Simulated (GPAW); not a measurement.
Crystal: Co3W.

```
W Co
1.0
     3.56687    0.00000    0.00000
     0.00000    3.56687    0.00000
     0.00000    0.00000    3.56687
W Co
1 3
Direct
  0.00000 0.00000 0.00000
  0.00000 0.50000 0.50000
  0.50000 0.00000 0.50000
  0.50000 0.50000 0.00000
```

The cell comes from a database or a generator and needn't be the stable form of this composition.

Base run:

- Program: GPAW 26.7.0
- Functional: PBEsol
- Potentials or basis: PAW data sets generated in the run's folder for this functional
- Cutoff: 600 eV
- Basis: pw
- k mesh: 8 × 8 × 8
- Occupations: fermi-dirac, width 0.05 eV
- Spin: collinear spin, ferromagnetic start
- Starting moments: [0.0, 2.0, 2.0, 2.0] μB
- Hubbard terms: Co d U = 1 eV

Its results: pressure -3.9 GPa; net moment 0.91 μB per cell; site moments W -0.17; Co +0.41 μB.

Task: The run is repeated on the same cell with these changes: hubbard terms from Co d U = 1 eV to Co d U = 2 eV. What comes out?

Result: Pressure -3.6 GPa; net moment 1.08 μB per cell; site moments W -0.23; Co +0.52 μB.

Caveats: the U is typed as a test and isn't derived for this compound.

Time and hardware: of two timed runs behind this (PBEsol+U band structure; inputs of 4 atoms), the shorter took 5.3 min of wall time and the longer 5.5 min, on one thread of Arm Neoverse V1. The hosts were shared with other jobs, which can slow a run.
